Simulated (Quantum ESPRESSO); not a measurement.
# HgSe (Fm-3m) in Quantum ESPRESSO: equation of state, part 2 of 2

Quantum ESPRESSO 7.5. The steps go on from the part before.

### 4 Single point, PBE, 24.02 Å³/atom

File pw.in:

```
&CONTROL
  calculation = 'scf'
  prefix = 'pwscf'
  outdir = './tmp'
  pseudo_dir = './pseudo'
  tprnfor = .true.
  tstress = .true.
  disk_io = 'nowf'
/
&SYSTEM
  ibrav = 0
  nat = 2
  ntyp = 2
  ecutwfc = 60
  ecutrho = 440
  nbnd = 20
  occupations = 'smearing'
  smearing = 'fd'
  degauss = 0.00367493
/
&ELECTRONS
  conv_thr = 4d-10
  electron_maxstep = 120
  mixing_beta = 0.5
/
ATOMIC_SPECIES
Hg   200.5920 Hg_ONCV_PBE-1.0.oncvpsp.upf
Se    78.9710 Se_pbe_v1.uspp.F.UPF
CELL_PARAMETERS angstrom
   0.0000000000    2.8851173723    2.8851173723
   2.8851173723    0.0000000000    2.8851173723
   2.8851173723    2.8851173723    0.0000000000
ATOMIC_POSITIONS crystal
Hg     0.0000000000    0.0000000000    0.0000000000
Se     0.5000000000    0.5000000000    0.5000000000
K_POINTS automatic
8 8 8 0 0 0
```

Potentials or basis: SSSP 1.3 efficiency PBE.

On the command line:

```bash
OMP_NUM_THREADS=1 pw.x -in pw.in > pw.out
```

pw.out:

```text
This program is part of the open-source Quantum ESPRESSO suite
     for quantum simulation of materials; please cite
[... 9 lines left out ...]
     --------------------
     sticks:   dense  smooth     PW     G-vecs:    dense   smooth      PW
     Sum        1801     967    301                50629    20179    3383

     Using Slab Decomposition

     bravais-lattice index     =            0
     lattice parameter (alat)  =       7.7104  a.u.
     unit-cell volume          =     324.1284 (a.u.)^3
     number of atoms/cell      =            2
     number of atomic types    =            2
     number of electrons       =        26.00
     number of Kohn-Sham states=           20
     kinetic-energy cutoff     =      60.0000  Ry
     charge density cutoff     =     440.0000  Ry
     scf convergence threshold =      4.0E-10
     mixing beta               =       0.5000
     number of iterations used =            8  plain     mixing
     Exchange-correlation= SLA  PW   PBE  PBE
                           (   1   4   3   4   0   0   0)

     celldm(1)=   7.710408  celldm(2)=   0.000000  celldm(3)=   0.000000
     celldm(4)=   0.000000  celldm(5)=   0.000000  celldm(6)=   0.000000

     crystal axes: (cart. coord. in units of alat)
               a(1) = (   0.000000   0.707107   0.707107 )
               a(2) = (   0.707107   0.000000   0.707107 )
               a(3) = (   0.707107   0.707107   0.000000 )

     reciprocal axes: (cart. coord. in units 2 pi/alat)
               b(1) = ( -0.707107  0.707107  0.707107 )
               b(2) = (  0.707107 -0.707107  0.707107 )
               b(3) = (  0.707107  0.707107 -0.707107 )

     PseudoPot. # 1 for Hg read from file:
     Hg_ONCV_PBE-1.0.oncvpsp.upf
     Pseudo is Norm-conserving, Zval = 20.0
     Generated using ONCVPSP code by D. R. Hamann
     Using radial grid of 1262 points,  8 beta functions with:
                l(1) =   0
                l(2) =   0
                l(3) =   1
                l(4) =   1
                l(5) =   2
                l(6) =   2
                l(7) =   3
                l(8) =   3

     PseudoPot. # 2 for Se read from file:
     Se_pbe_v1.uspp.F.UPF
     Pseudo is Ultrasoft + core correction, Zval =  6.0
     Generated by new atomic code, or converted to UPF format
     Using radial grid of  877 points,  6 beta functions with:
                l(1) =   0
                l(2) =   0
[... 24 lines left out ...]
        k(    4) = (   0.2651650   0.2651650  -0.2651650), wk =   0.0312500
        k(    5) = (  -0.3535534  -0.3535534   0.3535534), wk =   0.0156250
        k(    6) = (   0.1767767   0.0000000   0.0000000), wk =   0.0234375
[... 21 lines left out ...]
        k(   28) = (  -0.7071068   0.1767767  -0.0000000), wk =   0.0468750
        k(   29) = (  -0.7071068   0.3535534   0.0000000), wk =   0.0234375

     Dense  grid:    50629 G-vectors     FFT dimensions: (  54,  54,  54)

     Smooth grid:    20179 G-vectors     FFT dimensions: (  40,  40,  40)

     Initial potential from superposition of free atoms

     starting charge      25.9999, renormalised to      26.0000
     Starting wfcs are   14 randomized atomic wfcs +    6 random wfcs

     Self-consistent Calculation

     iteration #  1     ecut=    60.00 Ry     beta= 0.50
     Davidson diagonalization with overlap
     ethr =  1.00E-02,  avg # of iterations =  6.3

     Threshold (ethr) on eigenvalues was too large:
     Diagonalizing with lowered threshold

     Davidson diagonalization with overlap
     ethr =  2.93E-04,  avg # of iterations =  4.0

     total energy              =    -353.72822813 Ry
     estimated scf accuracy    <       0.07444602 Ry
[... 50 lines left out ...]
     iteration #  9     ecut=    60.00 Ry     beta= 0.50
     Davidson diagonalization with overlap
     ethr =  9.42E-12,  avg # of iterations =  2.0

     End of self-consistent calculation

          k = 0.0000 0.0000 0.0000 (  2637 PWs)   bands (ev):

  -104.6588 -52.9801 -52.9801 -52.9801  -3.4836   3.5246   3.5246   3.5446
     3.5446   3.5446   8.5431   8.8832   8.8832   8.8832  19.1081  19.1081
    19.1081  19.5980  19.5980  19.5980
[... 111 lines left out ...]
  -104.6588 -52.9809 -52.9807 -52.9804  -2.5340   3.3263   3.3654   3.6591
     3.8436   4.0510   5.6510   6.2668   8.4496  10.3957  16.0826  17.9552
    18.0747  19.4967  22.1602  24.7793

          k =-0.7071 0.0000 0.0000 (  2498 PWs)   bands (ev):

  -104.6588 -52.9810 -52.9805 -52.9805  -2.6346   3.3467   3.6613   3.8876
     3.8876   4.3495   5.6110   7.5379   7.5379   7.7592  16.0595  19.1806
    19.9565  19.9565  24.5323  24.9546

          k = 0.3536 0.1768 0.0000 (  2546 PWs)   bands (ev):
[... 31 lines left out ...]
  -104.6588 -52.9808 -52.9807 -52.9804  -2.5220   3.1460   3.3345   3.4978
     3.8214   3.9362   5.4388   6.9320   8.4015  12.0589  14.9332  17.1138
    17.3067  21.0690  21.1875  24.2163

          k =-0.7071 0.1768-0.0000 (  2550 PWs)   bands (ev):

  -104.6588 -52.9809 -52.9806 -52.9805  -2.5756   3.3810   3.4604   3.7327
     3.8877   4.2520   5.9565   6.3595   7.2895   9.9841  16.3358  17.8471
    18.5104  20.5347  23.1953  24.4957

          k =-0.7071 0.3536 0.0000 (  2520 PWs)   bands (ev):

  -104.6588 -52.9807 -52.9807 -52.9805  -2.5135   3.2162   3.5068   3.5068
     3.8878   4.1949   6.0458   6.6608   6.6608  11.9314  15.5821  17.2383
    17.2383  21.8368  21.8368  24.4601

     the Fermi energy is     9.9723 ev

!    total energy              =    -353.75258713 Ry
     estimated scf accuracy    <          6.0E-12 Ry
     smearing contrib. (-TS)   =      -0.00081189 Ry
     internal energy E=F+TS    =    -353.75177525 Ry

     The total energy is F=E-TS. E is the sum of the following terms:
     one-electron contribution =    -187.39589479 Ry
     hartree contribution      =      98.09980818 Ry
     xc contribution           =     -57.14627060 Ry
     ewald contribution        =    -207.30941804 Ry

     convergence has been achieved in   9 iterations

     Forces acting on atoms (cartesian axes, Ry/au):

     atom    1 type  1   force =     0.00000000    0.00000000   -0.00000000
     atom    2 type  2   force =    -0.00000000   -0.00000000    0.00000000

     Total force =     0.000000     Total SCF correction =     0.000000

     Computing stress (Cartesian axis) and pressure

          total   stress  (Ry/bohr**3)                   (kbar)     P=        5.41
   0.00003676   0.00000000   0.00000000            5.41        0.00        0.00
   0.00000000   0.00003676   0.00000000            0.00        5.41        0.00
   0.00000000   0.00000000   0.00003676            0.00        0.00        5.41

=------------------------------------------------------------------------------=
   JOB DONE.
=------------------------------------------------------------------------------=
```

Run time: 50 s. Hardware: 1 thread of Intel Xeon Platinum 8259CL at 2.50GHz (Skylake/Cascade Lake), shared host; peak memory 0.27 GiB.

Results:

- Free energy: -4813.0491 eV
- Pressure: 0.5 GPa
- Band gap on the k mesh: none (metal or under the smearing width)

### 5 Single point, PBE, 24.51 Å³/atom

Edit pw.in of step 4 so:

```diff
@@ -29,5 +29,5 @@
 CELL_PARAMETERS angstrom
-   0.0000000000    2.8851173723    2.8851173723
-   2.8851173723    0.0000000000    2.8851173723
-   2.8851173723    2.8851173723    0.0000000000
+   0.0000000000    2.9046120000    2.9046120000
+   2.9046120000    0.0000000000    2.9046120000
+   2.9046120000    2.9046120000    0.0000000000
 ATOMIC_POSITIONS crystal
```

On the command line:

```bash
OMP_NUM_THREADS=1 pw.x -in pw.in > pw.out
```

Run time: 52 s. Hardware: 1 thread of Intel Xeon Platinum 8259CL at 2.50GHz (Skylake/Cascade Lake), shared host; peak memory 0.27 GiB.

Results (log left out):

* Free energy: -4813.0492 eV
* Pressure: -0.6 GPa
* Band gap on the k mesh: none (metal or under the smearing width)

### 6 Single point, PBE, 25.00 Å³/atom

Edit pw.in of step 5 so:

```diff
@@ -29,5 +29,5 @@
 CELL_PARAMETERS angstrom
-   0.0000000000    2.9046120000    2.9046120000
-   2.9046120000    0.0000000000    2.9046120000
-   2.9046120000    2.9046120000    0.0000000000
+   0.0000000000    2.9238484017    2.9238484017
+   2.9238484017    0.0000000000    2.9238484017
+   2.9238484017    2.9238484017    0.0000000000
 ATOMIC_POSITIONS crystal
```

Potentials or basis: SSSP 1.3 efficiency PBE.

On the command line:

```bash
OMP_NUM_THREADS=1 pw.x -in pw.in > pw.out
```

It took 45 s on 1 thread of Intel Xeon Platinum 8259CL at 2.50GHz (Skylake/Cascade Lake), shared host; peak memory 0.28 GiB.

It converged, with:

```
Free energy            : -4813.0425 eV
Pressure               : -1.6 GPa
Band gap on the k mesh : none (metal or under the smearing width)
```

### 7 Single point, PBE, 25.49 Å³/atom

Edit pw.in of step 6 so:

```diff
@@ -29,5 +29,5 @@
 CELL_PARAMETERS angstrom
-   0.0000000000    2.9238484017    2.9238484017
-   2.9238484017    0.0000000000    2.9238484017
-   2.9238484017    2.9238484017    0.0000000000
+   0.0000000000    2.9428349622    2.9428349622
+   2.9428349622    0.0000000000    2.9428349622
+   2.9428349622    2.9428349622    0.0000000000
 ATOMIC_POSITIONS crystal
```

On the command line:

```bash
OMP_NUM_THREADS=1 pw.x -in pw.in > pw.out
```

Run time: 44 s. Hardware: 1 thread of Intel Xeon Platinum 8259CL at 2.50GHz (Skylake/Cascade Lake), shared host; peak memory 0.28 GiB.

It converged, with:

```
Free energy            : -4813.0299 eV
Pressure               : -2.6 GPa
Band gap on the k mesh : none (metal or under the smearing width)
```

### 8 Single point, PBE, 25.98 Å³/atom

Edit pw.in of step 7 so:

```diff
@@ -29,5 +29,5 @@
 CELL_PARAMETERS angstrom
-   0.0000000000    2.9428349622    2.9428349622
-   2.9428349622    0.0000000000    2.9428349622
-   2.9428349622    2.9428349622    0.0000000000
+   0.0000000000    2.9615796394    2.9615796394
+   2.9615796394    0.0000000000    2.9615796394
+   2.9615796394    2.9615796394    0.0000000000
 ATOMIC_POSITIONS crystal
```

On the command line:

```bash
OMP_NUM_THREADS=1 pw.x -in pw.in > pw.out
```

It took 49 s on 1 thread of Intel Xeon Platinum 8259CL at 2.50GHz (Skylake/Cascade Lake), shared host; peak memory 0.29 GiB.

Results (log left out):

- Free energy: -4813.0121 eV
- Pressure: -3.4 GPa
- Band gap on the k mesh: none (metal or under the smearing width)

### 9 Equation of state, PBE

Potentials or basis: SSSP 1.3 efficiency PBE.

No new run: the results of the series are fitted here.

Results:

```yaml
Equilibrium_volume: 24.26 Å³/atom
Bulk_modulus: 58 GPa
Pressure_derivative_of_the_bulk_modulus: 5.3
```

Energy against volume, from the lowest point:
| volume (Å³/atom) | energy (meV/atom) |
| --- | --- |
| 23.035 | 11.98 |
| 23.525 | 3.83 |
| 24.015 | 0.01 |
| 24.506 | 0.00 |
| 24.996 | 3.34 |
| 25.486 | 9.64 |
| 25.976 | 18.53 |

The run has no spin-orbit coupling, so splittings on Hg are missing.
